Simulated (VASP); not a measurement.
## Mg3ZnO4: single point with PBEsol

Crystal: Mg3ZnO4.

```
Mg Zn O
1.0
    -6.12557    0.00000    0.00000
    -3.06278    4.33299    3.06792
    -3.06278    4.33299   -3.06792
Mg Zn O
6 2 8
Direct
  0.50747 0.46267 0.52282
  0.48409 0.01449 0.00512
  0.53576 0.97301 0.49289
  0.51525 0.51913 0.98286
  0.97768 0.48193 0.03056
  0.99871 0.99232 0.50030
  0.04127 0.48481 0.48896
  0.96150 0.03341 0.98203
  0.25882 0.74778 0.74651
  0.23941 0.24353 0.27597
  0.27581 0.74538 0.23769
  0.24812 0.25792 0.76739
  0.72674 0.75533 0.25003
  0.71164 0.25338 0.78612
  0.73932 0.26381 0.25058
  0.76001 0.74419 0.75178
```

The cell comes from a database or a generator and needn't be the stable form of this composition.

```json
{
 "Program": "VASP 6.6.1",
 "Task": "single point",
 "Functional": "PBEsol",
 "Potentials or basis": "VASP PAW PBE potentials, release 64 (Mg, Zn, O)",
 "Cutoff": "520 eV",
 "k mesh": "2 × 2 × 2, shifted",
 "Occupations": "fermi-dirac, width 0.1034 eV",
 "Spin": "no spin polarisation",
 "Dipole correction": "no",
 "Further INCAR settings": "LREAL = Auto; ALGO = Fast; EDIFF = 1e-06; NBANDS = 56"
}
```

```
Pressure               : -7.3 GPa
Largest force          : 2.096 eV/Å
Band gap on the k mesh : 3.44 eV, indirect (least direct gap 3.47 eV)
```

Forces in eV/Å, atoms in the order of the input:
```
Mg   0.061  1.342  1.609
Mg   0.187 -0.049 -1.093
Mg   1.265  0.433 -0.122
Mg   1.149  0.784 -0.104
Mg  -1.335  0.264  1.406
Mg  -1.009 -0.544 -0.681
Zn  -0.031  0.465  0.556
Zn  -1.177 -1.188 -1.186
O    0.139  0.396  0.032
O    0.453 -0.335  0.172
O    0.668  0.665 -0.335
O    0.470 -0.394 -0.219
O   -0.800 -0.413 -0.206
O    0.012 -1.040  0.739
O   -0.033 -0.288 -1.200
O   -0.020 -0.099  0.634
```

Stress tensor (GPa, compression positive):
```
-6.65 -0.05 -0.36
-0.05 -8.32 -0.13
-0.36 -0.13 -6.99
```

Levels at points of the mesh, in eV from the valence-band top:
```tsv
k point	band 39	band 40	band 41	band 42	band 43	band 44	band 45	band 46
(0.25, 0.25, 0.25)	-0.49	-0.44	-0.16	-0.03	3.44	5.72	6.01	6.73
```

It took 3.2 min on 1 thread of Intel(R) Xeon(R) Platinum 8488C (Sapphire Rapids), on a shared host, peak memory 0.34 GiB.

Caveat: the k mesh is coarse (spacing up to 0.63 Å⁻¹), so the values aren't converged; the PAW data sets were made with another functional, which shifts forces and pressure a little. A k mesh can miss the band edges.
